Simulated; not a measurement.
Computed with DFT PBE, scalar-relativistic, plane waves, PAW.

Cutoff 420 eV; k points 10×10×10 on the computed 4-atom cell (Γ-centred); Gaussian smearing, width 0.10 eV; no spin polarisation.

```yaml
crystal:
  lattice:
    - [4.15693, 0.00000, 0.00000]
    - [0.00000, 4.15693, 0.00000]
    - [0.00000, 0.00000, 4.15693]
  atoms:
    - { symbol: Ti, position: [0.50000, 0.50000, 0.00000] }
    - { symbol: Ti, position: [0.50000, 0.00000, 0.50000] }
    - { symbol: Ti, position: [0.00000, 0.50000, 0.50000] }
    - { symbol: Sn, position: [0.00000, 0.00000, 0.01083] }
```

(1) Is this geometry at equilibrium? Which atom feels the largest force?

(2) Give all forces and the stress.

## Answers

(1) It isn't. Atom 4 (Sn) feels (0.00, 0.00, -0.41) eV/Å, 0.407 eV/Å in size.

(2)
```tsv
atom	Fx	Fy	Fz
Ti1	0.000	0.000	0.056
Ti2	0.000	0.000	0.176
Ti3	0.000	0.000	0.176
Sn4	0.000	0.000	-0.407
```
Stress (GPa, compression positive):
```
0.97 0.00 0.00
0.00 0.97 0.00
0.00 0.00 0.96
```

The PBE single point behind this (4 atoms in its input) took 30 s of wall time on one thread (processor not recorded). The program was a development build.
